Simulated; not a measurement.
Strain and field gradients in CdS

Cell: a structure deposited in the COD, ions relaxed with PBE at fixed cell.

```xyz
4
Lattice="4.1500 0.0000 0.0000 -2.0750 3.5940 0.0000 0.0000 0.0000 6.7370" Properties=species:S:1:pos:R:3 pbc="T T T"
Cd    0.0000    2.3960   -0.0069
Cd    2.0750    1.1980    3.3616
S     0.0000    2.3960    2.5333
S     2.0750    1.1980    5.9018
```

Sites (sets of like atoms) are named by element and the number of their first atom in this list.

Computed with an electronic-structure code: DFT, PBE, plane waves and PAW, scalar-relativistic, 420 eV cutoff, Γ-centred 12×12×7 k-points, Fermi–Dirac smearing 0.02 eV.

The cell is stretched along z (the third Cartesian axis of the run's cell), x and y held, and the ions relax again each time.

| strain along z (%) | Cd: V along z (10²¹ V/m²) | S: V along z (10²¹ V/m²) |
| --- | --- | --- |
| -3 | 0.62 | -1.06 |
| -2 | 0.50 | -0.73 |
| -1 | 0.39 | -0.40 |
| 0 | 0.29 | -0.07 |
| +1 | ? | ? |
| +2 | 0.19 | 0.57 |
| +3 | 0.15 | 0.89 |

Question: Estimate the row at +1 % from the others.

Answer: Cd: 0.23; S: 0.26. Worked for Cd: a straight line through the other 6 rows has a slope of -0.078 × 10²¹ V/m² per per cent of strain and gives 0.26 at +1 %, against 0.23 from the run; over all rows the step per per cent runs from -0.12 at the compressed end to -0.043 at the stretched end, so the response isn't a straight line. Worked for S: a straight line through the other 6 rows has a slope of 0.325 × 10²¹ V/m² per per cent of strain and gives 0.25 at +1 %, against 0.26 from the run, so the response is nearly linear here. For ³³S that is −0.55 MHz of C_Q per per cent.

Without spin–orbit coupling (the program notes it for Cd) the gradients can shift by some per cent, and by up to a factor of two, as the program warns.

Time and hardware: 7 timed runs behind this (inputs of 4 atoms) needed 23 to 29 s of wall time each (median 26 s), on one thread of AMD EPYC 9R14 (Zen 4). Launch command: `dft run input.yaml --threads 1 --pin off --max-ram 3072MiB --backend cpu --events-out ev --progress --plain --runs-dir out`. The hosts were shared, so the times are rough. The program was a development build.
